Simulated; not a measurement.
Ca3WO6: gradients before and after relaxing the atoms

Start: a COD entry.

Space group P2_1/c (No. 14); a = 5.5518, b = 5.8100, c = 9.7278 Å, β = 124.61°.

```csv
site,Wyckoff,site symmetry,x,y,z
Ca1,4e,1,0.2294,0.4431,0.7442
Ca5,2c,-1,0.0000,0.5000,0.0000
W,2b,-1,0.5000,0.0000,0.0000
O9,4e,1,0.2641,0.7249,0.9306
O13,4e,1,0.1676,0.1755,0.9505
O17,4e,1,0.3870,0.0526,0.7746
```

One atom of each set is listed.

All values are calculated (DFT, PBE, plane waves and PAW, scalar-relativistic, 420 eV cutoff, Γ-centred 5×4×3 k-points, Fermi–Dirac smearing 0.02 eV), not measured.

The largest force at the start is 0.47 eV/Å. Relaxing the ions at fixed cell moves them by 0.028 Å at most (atom 19, O) and 0.020 Å rms.

| site | moved (Å) | first shell before | first shell after | V_zz before (10²¹ V/m²) | η before |
| --- | --- | --- | --- | --- | --- |
| Ca1 | 0.009 | 8 O at 2.33–2.96 Å; also 1 Ca at 3.23 Å, 1 O at 3.38 Å | 8 O at 2.31–2.98 Å; also 2 Ca at 3.23–3.39 Å, 1 O at 3.40 Å | -2.68 | 0.61 |
| Ca5 | 0.000 | 6 O at 2.27–2.33 Å | 6 O at 2.27–2.33 Å | -1.58 | 0.71 |
| W | 0.000 | 6 O at 1.92–1.93 Å | 6 O at 1.93–1.94 Å | -4.97 | 0.79 |
| O9 | 0.026 | 1 W at 1.93 Å, 2 Ca at 2.33–2.37 Å; also 2 Ca at 2.59–2.96 Å | 1 W at 1.94 Å, 2 Ca at 2.33–2.35 Å; also 1 Ca at 2.57 Å | -1.39 | 0.06 |
| O13 | 0.019 | 1 W at 1.92 Å, 2 Ca at 2.27–2.35 Å; also 2 Ca at 2.71–2.76 Å | 1 W at 1.93 Å, 2 Ca at 2.27–2.33 Å; also 2 Ca at 2.70–2.78 Å | 1.22 | 0.58 |
| O17 | 0.028 | 1 W at 1.93 Å, 3 Ca at 2.31–2.39 Å | 1 W at 1.94 Å, 3 Ca at 2.31–2.39 Å | -0.92 | 0.88 |

Question: How do the gradients change?

Answer: 

| site | V_zz after | η after | change of V_zz |
| --- | --- | --- | --- |
| Ca1 | -2.77 | 0.72 | -0.09 |
| Ca5 | -1.63 | 0.70 | -0.05 |
| W | -5.35 | 0.75 | -0.38 |
| O9 | -1.55 | 0.19 | -0.16 |
| O13 | 1.14 | 0.80 | -0.08 |
| O17 | 1.01 | 0.89 | – |

The largest change of V_zz along a kept axis is on W, from -4.97 to -5.35. In per cent, |V_zz| changes by +3 on Ca, +8 on W, -7 to +12 on O (all sites that start above 0.5, bar those whose gradient vanishes or changes sign or whose main axis turns by over 40°). Where |V_zz| stays above 0.1 and the axes keep their order, η moves most on O13, from 0.58 to 0.80. On O17 the largest principal value lies along another axis in the second run, so the two V_zz can't be compared directly.

Without spin–orbit coupling the gradients at and beside W can be off by some per cent, at some sites by more.

Timing: of two timed runs behind this (inputs of 20 atoms), the shorter needed 29 s of wall time and the longer 92 s, on one thread of Intel Xeon 6975P-C (Granite Rapids). Launch command: `dft run input.yaml --threads 1 --pin off --max-ram 3072MiB --backend cpu --events-out ev --progress --plain --runs-dir out`. The hosts were shared with other jobs. The program was a development build.
